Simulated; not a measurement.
# Co2Ge (P6_3/mmc): convergence with wavefunction cutoff

Aim: find how far wavefunction cutoff must go before the results for Co2Ge settle, at r2SCAN. This setting moves, with any that are tied to it; all else stays.

Everything below comes from runs of the program. Logs are shortened: lines on timing, memory, paths and dates and some standing lists are left out, and cuts for length are marked.

## (1) The crystal as given

The structure is hexagonal, space group P6_3/mmc (No. 194). Conventional cell: a = 4.005 Å, b = 4.005 Å, c = 5.015 Å, α = 90.00°, β = 90.00°, γ = 120.00°. Ge (site symmetry -6m2) has 11 Co at 2.31 to 2.63 Å as nearest neighbours. Co (site symmetry -6m2) has 5 Ge at 2.31 to 2.51 Å and 6 Co at 2.63 Å as nearest neighbours. Around Co (site symmetry -3m) lie 8 Co at 2.51 to 2.63 Å and 6 Ge at 2.63 Å.

The cell is a database's computed one.

## (2) With wavefunction cutoff 200 eV

input.yaml

```yaml
crystal:
  lattice:
    - [4.0052799007, 0.0, 0.0]
    - [-2.0026399504, 3.4686741433, 0.0]
    - [0.0, 0.0, 5.015049]
  atoms:
    - { symbol: Ge, position: [0.6666666667, 0.3333333333, 0.75] }
    - { symbol: Ge, position: [0.3333333333, 0.6666666667, 0.25] }
    - { symbol: Co, position: [0.3333333333, 0.6666666667, 0.75], spin: 2.0 }
    - { symbol: Co, position: [0.0, 0.0, 0.0], spin: 2.0 }
    - { symbol: Co, position: [0.0, 0.0, 0.5], spin: 2.0 }
    - { symbol: Co, position: [0.6666666667, 0.3333333333, 0.25], spin: 2.0 }
hamiltonian:
  xc: r2scan
  pseudopotentials: { kind: paw }
magnetization:
  spin_polarized: true
kpoints:
  mp_grid: { grid: [7, 7, 5] }
scf:
  occupations: { method: gaussian, width: 0.1 }
output:
  forces: true
  stress: true
  eigenvalues: true
basis:
  ecutwfc: "200 eV"
```

Potentials or basis: built-in PAW.

The run is started by

```
$ dft run input.yaml --threads 2 --pin off --max-ram 5632MiB --backend cpu --events-out ev --progress --plain --runs-dir out
```

Wall time 4 min (2 threads of Arm Neoverse V2, shared host); peak memory 1.7 GiB.

Results:

| Property | Result |
| --- | --- |
| Free energy | -29025.6529 eV |
| Pressure | 4.9 GPa |
| Largest force | 0.163 eV/Å |
| Band gap on the k mesh | none (metal or under the smearing width) |
| Net moment | 3.75 μB per cell |
| Absolute moment | 4.30 μB per cell |
| Site moments | Ge -0.03; Co +0.37, +1.61 μB |

## (3) With wavefunction cutoff 250 eV

Edit input.yaml of step 2 so:

```diff
@@ -26,2 +26,2 @@
 basis:
-  ecutwfc: "200 eV"
+  ecutwfc: "250 eV"
```

Potentials or basis: built-in PAW.

The run is started by

```
$ dft run input.yaml --threads 2 --pin off --max-ram 5632MiB --backend cpu --events-out ev --progress --plain --runs-dir out
```

It took 37 s on 2 threads of Arm Neoverse V2, shared host; peak memory 0.94 GiB.

What came out:

| Property | Result |
| --- | --- |
| Free energy | -29112.9606 eV |
| Pressure | 3.6 GPa |
| Band gap on the k mesh | none (metal or under the smearing width) |
| Net moment | 3.00 μB per cell |
| Absolute moment | 3.66 μB per cell |
| Site moments | Ge -0.02; Co +0.29, +1.36 μB |

## (4) With wavefunction cutoff 300 eV

Edit input.yaml of step 3 so:

```diff
@@ -26,2 +26,2 @@
 basis:
-  ecutwfc: "250 eV"
+  ecutwfc: "300 eV"
```

The run is started by

```
$ dft run input.yaml --threads 2 --pin off --max-ram 5632MiB --backend cpu --events-out ev --progress --plain --runs-dir out
```

Wall time 75 s (2 threads of Arm Neoverse V2, shared host); peak memory 1 GiB.

Results:

| Quantity | Value |
| --- | --- |
| Free energy | -29129.1248 eV |
| Pressure | -2.5 GPa |
| Band gap on the k mesh | none (metal or under the smearing width) |
| Net moment | 3.07 μB per cell |
| Absolute moment | 3.76 μB per cell |
| Site moments | Ge -0.02; Co +0.30, +1.39 μB |

## (5) With wavefunction cutoff 350 eV

Edit input.yaml of step 4 so:

```diff
@@ -26,2 +26,2 @@
 basis:
-  ecutwfc: "300 eV"
+  ecutwfc: "350 eV"
```

The run is started by

```
$ dft run input.yaml --threads 2 --pin off --max-ram 5632MiB --backend cpu --events-out ev --progress --plain --runs-dir out
```

It took 95 s on 2 threads of Arm Neoverse V2, shared host; peak memory 1.1 GiB.

Results:

| Quantity | Value |
| --- | --- |
| Free energy | -29131.2787 eV |
| Pressure | -3.2 GPa |
| Band gap on the k mesh | none (metal or under the smearing width) |
| Net moment | 3.09 μB per cell |
| Absolute moment | 3.80 μB per cell |
| Site moments | Ge -0.02; Co +0.29, +1.41 μB |

## (6) With wavefunction cutoff 400 eV

Edit input.yaml of step 5 so:

```diff
@@ -26,2 +26,2 @@
 basis:
-  ecutwfc: "350 eV"
+  ecutwfc: "400 eV"
```

Potentials or basis: built-in PAW.

The run is started by

```
$ dft run input.yaml --threads 2 --pin off --max-ram 5632MiB --backend cpu --events-out ev --progress --plain --runs-dir out
```

Run time: 4.2 min. Hardware: 2 threads of Arm Neoverse V2, shared host; peak memory 2.2 GiB.

It converged, with:

| Property | Result |
| --- | --- |
| Free energy | -29131.5517 eV |
| Pressure | 1.3 GPa |
| Largest force | 0.230 eV/Å |
| Band gap on the k mesh | none (metal or under the smearing width) |
| Net moment | 4.64 μB per cell |
| Absolute moment | 5.33 μB per cell |
| Site moments | Ge -0.02; Co +0.78, +1.69 μB |

## (7) With wavefunction cutoff 450 eV

Edit input.yaml of step 6 so:

```diff
@@ -26,2 +26,2 @@
 basis:
-  ecutwfc: "400 eV"
+  ecutwfc: "450 eV"
```

Potentials or basis: built-in PAW.

The run is started by

```
$ dft run input.yaml --threads 2 --pin off --max-ram 5632MiB --backend cpu --events-out ev --progress --plain --runs-dir out
```

The program printed:

```text
Warning: basis.ecutwfc = 450 eV is below the records' recommended 500 eV, and the density's cutoff is lower with it unless basis.ecutrho_ratio is high enough to keep the records' density cutoff: compare with a run at a higher cutoff
Warning: RAYON_NUM_THREADS=2 ignored (pool sized by the plan → 2); use --threads N
Engine: dft, aarch64-unknown-linux-gnu
Pseudopotentials: kind: paw
Pseudopotential: Ge, paw, valence charge 14, recommended cutoff 500 eV (meta_gga), Ge.paw
Pseudopotential: Co, paw, valence charge 17, recommended cutoff 500 eV (meta_gga), Co.paw
Functional definition: r2SCAN
  parameter k0 = 0.174
  parameter k1 = 0.065
  parameter a1 = 4.9479
  exchange = r2scan_x(k0 = k0, k1 = k1, a1 = a1)
  correlation = r2scan_c
Crystal: 6 atoms, lattice volume = 69.674 Å³
Basis set: ecut = 450 eV, 1481 PW (Γ), exchange–correlation on 120×120×144 points (64 copies of the dense FFT grid, shifted against one another)
Bands: 63, of which v1, the nominal top of the filled ones, is band 48 counted from 1 (47 counted from 0)
Symmetry: 24 space group operations
Space group: P63/mmc (ITA 194), of the structure as read, at distance tolerance 4.1e-5 Å
Magnetic group: BNS 194.263 (UNI 1493), of the structure as read, at distance tolerance 4.1e-5 Å
k-points: 24 of 245
Non-local potential: Ge, projectors of the file, l = 0: 2, l = 1: 2, l = 2: 3, l = 3: 1
Non-local potential: Co, projectors of the file, l = 0: 3, l = 1: 2, l = 2: 3, l = 3: 1
PAW form: soft (Blöchl's): semilocal exchange-correlation on the pseudo side does not see the compensation charge
PAW frozen core: Ge, regenerated for the run's functional (the file was generated under x = pbe(κ = 0.804, μ = 0.2195149727645171), c = pbe(β = 0.06672455060314922))
PAW frozen core: Co, regenerated for the run's functional (the file was generated under x = pbe(κ = 0.804, μ = 0.2195149727645171), c = pbe(β = 0.06672455060314922))
PAW one-centre angular grid: Ge, 590 points (default); XC on 160 Gauss nodes
PAW one-centre angular grid: Co, 590 points (default); XC on 160 Gauss nodes
Initial density: superposition of atomic densities (chi_scale 0.1, normalization cell)
Starting moments: Σ|m| = 8 μB on 4 of 6 sites
Initial wavefunctions: pseudopotential atomic-orbital guess
Functional: x = r2scan, c = r2scan; τ floored in thin density (d = 2e-4 eV/Å³)
iter 1 solved again at ethr=1.52e-3 eV; its pass at ethr=3.10e-3 eV (dr2=1.46e0 eV) is discarded
[... 62 lines left out ...]
Per-site moments (μB) at R_I (Å): [(-0.023464308054393614, 0.9538853894038443), (-0.023464308054393625, 0.9538853894038443), (0.78231247053543, 0.9538853894038443), (1.6894280336743812, 1.03435385625), (1.689432319465563, 1.03435385625), (0.78231247053543, 0.9538853894038443)]
Free energy (F): -29131.564456 eV
Harris-Foulkes:  -29131.564456 eV  (|F-HF|=4.16e-8)
Internal energy: -29131.548970 eV  (E = F + TS)
E sigma→0 (E₀):  -29131.556713 eV
Entropy (-TS):   -0.015486 eV (-2.581 meV/atom)
Fermi energy:    18.179961 eV
--- Per-component energies (eV) ---
  E_band       = -1154.713616
  E_kinetic    = 2047.440407
  E_local      = -15353.453610  (includes V_loc(G=0)·N_el)
  E_nonlocal   = 2690.405185
  E_hartree    = 6581.140735
  E_xc         = -769.846104
  E_vxc        = -1057.867047  (∫ρ·V_xc dr)
  E_paw        = -10180.634590  (= ΣΔE_a)
  E_vpaw       = -2710.282857  (= ΣTr[D̂ρ^β])
  E_aug_tail   = 0.000141  (compensation charges beyond the density's cutoff)
  E_vtau       = 66.767140  (kinetic-family band-sum trace: ∫τ·v_τ [+ j·A + Jᵃ·Aᵃ] dr)
  E_ewald      = -14143.248777
  E_core_change = -3.352356  (= ΣΔE_core)
  E_smearing   = -0.015486  (= −TS)
  E_closure    = -0.000000  (closes the sum)
  Σ components = -29131.564456   (vs F -29131.564456, Δ=0.00e0)
--- Forces (eV/Å), atoms counted from 1 ---
  atom   1  Ge     0.18714679     0.10804925    -0.00000655
  atom   2  Ge    -0.18714679    -0.10804925     0.00000655
  atom   3  Co    -0.19940236    -0.11512501    -0.00001537
  atom   4  Co    -0.00000000     0.00000000    -0.00000000
  atom   5  Co     0.00000000    -0.00000000    -0.00000000
  atom   6  Co     0.19940236     0.11512501     0.00001537
  max |Σ_I F_I| component: 0.00e0 eV/Å
--- Stress (GPa, compression-positive) ---
        3.273966       1.875847       0.000036
        1.875847       1.107924       0.000021
        0.000035       0.000020      -0.365540
  P = ⅓ Tr σ = 1.3388 GPa (13.388 kbar)
--- Band table (eV; the first three rows and the last of 144) ---
  k-point 0 ↑: bands = ["-81.9494", "-81.9336", "-80.6696", "-80.6692", "-44.2550", "-44.1915", "-43.6920", "-43.6747", "-43.4771", "-43.3688", "-42.6076", "-42.5996", "-42.5777", "-42.5733", "-42.4696", "-42.4650", "-7.2143", "-7.2054", "-7.1849", "-7.1848", "-7.1488", "-7.1487", "-7.1476", "-7.1475", "-7.1470", "-7.1469", "4.7363", "8.9983", "11.5422", "12.3246", "12.8316", "13.7234", "13.8344", "14.1568", "14.2025", "14.2343", "14.3105", "14.3671", "15.3296", "15.9981", "16.1449", "16.1946", "16.2407", "16.5419", "16.7363", "16.7723", "17.0179", "17.4316", "17.5635", "20.7384", "20.7723", "20.9500", "21.3454", "21.4142", "21.4472", "22.8541", "23.0488", "23.0796", "27.1432", "27.2075", "28.1833", "28.4444", "28.5589"]
  k-point 1 ↑: bands = ["-81.9479", "-81.9351", "-80.6696", "-80.6692", "-44.2485", "-44.1971", "-43.6903", "-43.6764", "-43.4673", "-43.3797", "-42.6069", "-42.6004", "-42.5773", "-42.5737", "-42.4692", "-42.4655", "-7.2119", "-7.2046", "-7.1828", "-7.1827", "-7.1574", "-7.1573", "-7.1456", "-7.1455", "-7.1423", "-7.1422", "4.9832", "8.1691", "12.2488", "12.4051", "12.8984", "13.5087", "13.8425", "13.8618", "14.1925", "14.2742", "14.4271", "14.5220", "15.4339", "15.9202", "16.2607", "16.2793", "16.3067", "16.3232", "16.6606", "16.7347", "16.7682", "16.9671", "18.7171", "20.7432", "20.8483", "20.8540", "21.0540", "21.5652", "21.6530", "22.7182", "22.7274", "23.6632", "25.5137", "25.5907", "27.2887", "28.5568", "30.0583"]
  k-point 2 ↑: bands = ["-81.9440", "-81.9391", "-80.6695", "-80.6693", "-44.2319", "-44.2123", "-43.6860", "-43.6807", "-43.4410", "-43.4076", "-42.6050", "-42.6025", "-42.5762", "-42.5748", "-42.4680", "-42.4666", "-7.2071", "-7.2043", "-7.1767", "-7.1766", "-7.1676", "-7.1676", "-7.1427", "-7.1425", "-7.1408", "-7.1405", "5.7051", "6.8314", "12.6444", "13.0256", "13.1010", "13.3160", "13.4357", "13.9326", "14.2906", "14.3841", "14.4075", "14.5082", "15.6427", "15.7745", "15.8752", "16.0412", "16.4516", "16.4671", "16.4904", "16.6588", "16.7363", "16.8339", "19.8035", "20.1504", "21.2097", "21.3776", "21.7309", "21.8569", "21.8739", "22.6000", "22.6140", "23.7595", "23.8523", "23.9344", "26.0542", "26.2563", "32.1182"]
  k-point 71 ↓: bands = ["-79.4607", "-79.4606", "-79.2244", "-79.2189", "-41.4001", "-41.3963", "-41.3816", "-41.3779", "-41.3158", "-41.3122", "-41.1628", "-41.1271", "-41.1057", "-41.0979", "-41.0944", "-41.0815", "-7.2078", "-7.2074", "-7.1834", "-7.1760", "-7.1729", "-7.1683", "-7.1630", "-7.1603", "-7.1514", "-7.1507", "7.7656", "8.1338", "10.7653", "11.3376", "13.1300", "13.8017", "14.6507", "14.7980", "15.7075", "15.8937", "16.0613", "16.2934", "16.4519", "16.4976", "17.0113", "17.0120", "17.3079", "17.3548", "17.8318", "18.2939", "18.4991", "18.6018", "18.6918", "18.7769", "19.3326", "19.9037", "22.3592", "23.3106", "24.3321", "24.6284", "26.8264", "26.8535", "27.7645", "29.5691", "29.8731", "30.0769", "30.4965"]
```

Run time: 4.5 min. Hardware: 2 threads of Arm Neoverse V2, shared host; peak memory 2.4 GiB.

What came out:

| Property | Result |
| --- | --- |
| Free energy | -29131.5645 eV |
| Pressure | 1.3 GPa |
| Largest force | 0.230 eV/Å |
| Band gap on the k mesh | none (metal or under the smearing width) |
| Net moment | 4.65 μB per cell |
| Absolute moment | 5.33 μB per cell |
| Site moments | Ge -0.02; Co +0.78, +1.69 μB |

## (8) With wavefunction cutoff 500 eV

Edit input.yaml of step 7 so:

```diff
@@ -26,2 +26,2 @@
 basis:
-  ecutwfc: "450 eV"
+  ecutwfc: "500 eV"
```

The run is started by

```
$ dft run input.yaml --threads 2 --pin off --max-ram 5632MiB --backend cpu --events-out ev --progress --plain --runs-dir out
```

Run time: 6.1 min. Hardware: 2 threads of Arm Neoverse V2, shared host.

The calculation hadn't finished when its time ran out.

## (9) Summary

| wavefunction cutoff | energy less the tightest run, at zero smearing (meV/atom) | pressure (GPa) | largest force (eV/Å) | absolute moment (μB) | SCF cycles | CPU time (s) | peak memory (GiB) |
| --- | --- | --- | --- | --- | --- | --- | --- |
| 200 eV | 17652.74 | 4.92 | 0.163 | 4.30 | 49 | 470 | 1.7 |
| 250 eV | 3101.71 | 3.55 | 0.000 | 3.66 | 28 | 72 | 0.94 |
| 300 eV | 407.62 | -2.46 | 0.000 | 3.76 | 42 | 150 | 1 |
| 350 eV | 48.69 | -3.24 | 0.000 | 3.80 | 48 | 190 | 1.1 |
| 400 eV | 2.12 | 1.34 | 0.230 | 5.33 | 46 | 500 | 2.2 |
| 450 eV | 0.00 | 1.34 | 0.230 | 5.33 | 33 | 540 | 2.4 |
| 500 eV | timed out after 360 s | - | - | - | - | - | - |

Against the tightest run, the pressure stays within 0.1 GPa from 400 eV on; the largest force stays within 0.005 eV/Å from 400 eV on; the absolute moment stays within 0.02 μB from 400 eV on. Not settled before the last step: the energy (to 1 meV/atom). The tightest run that finished is the yardstick and may itself not be fully converged.

Caveats: the magnetic or orbital state may not be the lowest; the PAW data sets come from PBE, with cores solved anew for the run's functional, which leaves a small shift of forces and pressure; the cutoff lies under the one recommended for these potentials.
